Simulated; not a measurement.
## MgTe: the effect of exact exchange

Crystal: MgTe.

```
CELL_PARAMETERS angstrom
0.00000 2.97240 2.97240
2.97240 0.00000 2.97240
2.97240 2.97240 0.00000
ATOMIC_POSITIONS crystal
Te 0.50000 0.50000 0.50000
Mg 0.00000 0.00000 0.00000
```

The cell comes from a database or a generator and needn't be the stable form of this composition.

Alike in all runs:

| Property | Result |
| --- | --- |
| Program | unnamed code |
| Task | single point |
| Functional | HSE06 form with a typed share of exact exchange |
| Potentials or basis | built-in PAW |
| Cutoff | 420 eV (not typed: the program's choice for these potentials) |
| k mesh | 4 × 4 × 4 |
| Occupations | fermi-dirac, width 0.05 eV |
| Spin | no spin polarisation |

```tsv
exact exchange	gap on the mesh (eV)	pressure (GPa)
0.05	0.55	0.9
0.1	0.68	0.7
0.15	?	?
0.2	0.95	0.3
0.25	1.09	0.0
0.3	1.23	-0.2
```

**Question.** What does the run with exact exchange 0.15 give?

**Answer.** gap on the mesh 0.82 eV; pressure 0.5 GPa.

Worked out: A straight line through the other rows of the gap on the mesh, of slope 2.72 eV per unit of exact exchange, gives 0.82 eV, against the run's 0.82. A straight line through the other rows of the pressure, of slope -4.44 GPa per unit of exact exchange, gives 0.5 GPa, against the run's 0.5.

Caveats: all runs use coarse meshes; spin-orbit coupling is left out, which moves the levels of the heavy elements; the PAW data sets come from PBE, with cores solved anew for the run's functional, which leaves a small shift of forces and pressure; the thresholds are loose for stress.

A k mesh can miss the band edges.

Timing: 6 timed runs behind this (inputs of 2 atoms) took 8.6 to 9.8 s of wall time each (median 9 s), on 2 threads of Intel Xeon Platinum 8223CL (Skylake/Cascade Lake). Launch command: `dft run input.yaml --threads 2 --pin off --max-ram 5632MiB --backend cpu --events-out ev --progress --plain --runs-dir out`. The hosts were shared, and the program was a development build.
